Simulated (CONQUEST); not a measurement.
The system is KCl (Sylvite).

```
CELL_PARAMETERS angstrom
4.44978 0.00000 0.00000
0.00000 4.44978 0.00000
0.00000 0.00000 6.29294
ATOMIC_POSITIONS crystal
K 0.00000 0.00000 0.00000
K 0.50000 0.50000 0.50000
Cl 0.00000 0.00000 0.50000
Cl 0.50000 0.50000 0.00000
```

| Item | Value |
| --- | --- |
| Program | CONQUEST 1.3 |
| Task | single point |
| Functional | PBE |
| Potentials or basis | PseudoDojo NC PBE, DZP, grid cutoff 120 Ha |
| k mesh | 6 × 6 × 4 |
| Occupations | fermi-dirac, width 0.05 eV |
| Spin | no spin polarisation |

On this cell: pressure 0.8 GPa; largest force zero by symmetry; band gap on the k mesh 5.26 eV.

The same run follows on a disturbed copy (atoms moved at random, drawn with an rms of 0.05 Å):

```
K Cl
1.0
     4.44978    0.00000    0.00000
     0.00000    4.44978    0.00000
     0.00000    0.00000    6.29294
K Cl
2 2
Direct
  0.49837 0.48848 0.50034
  0.99837 0.98848 0.00034
  0.49820 0.49046 0.99256
  0.99820 0.99046 0.49256
```

Question: What does the disturbed cell give?

Answer: The energy moves by +1.5 meV/atom; pressure 0.8 GPa; largest force 0.082 eV/Å; band gap on the k mesh 5.26 eV.

Forces in eV/Å, atoms in the order of the input:
```
K   -0.001  0.016 -0.071
K   -0.001  0.016 -0.071
Cl  -0.004 -0.010  0.082
Cl  -0.004 -0.010  0.082
```

The forces don't sum to zero, so they hold noise of the program's grid.

Caveats: the box holds several primitive cells, so bands are folded and the points are those of the box's own zone; the basis of atomic orbitals isn't converged, which shifts pressures, moduli and gaps; the run breaks the cell's symmetry a little (some runs).

A k mesh can miss the band edges.

Timing: of two timed runs behind this (PBE single point), the shorter took 77 s of wall time and the longer 84 s, on one thread of Intel Xeon Platinum 8488C (Sapphire Rapids). Launch command: `Conquest`. The hosts were shared with other jobs, which can slow a run.
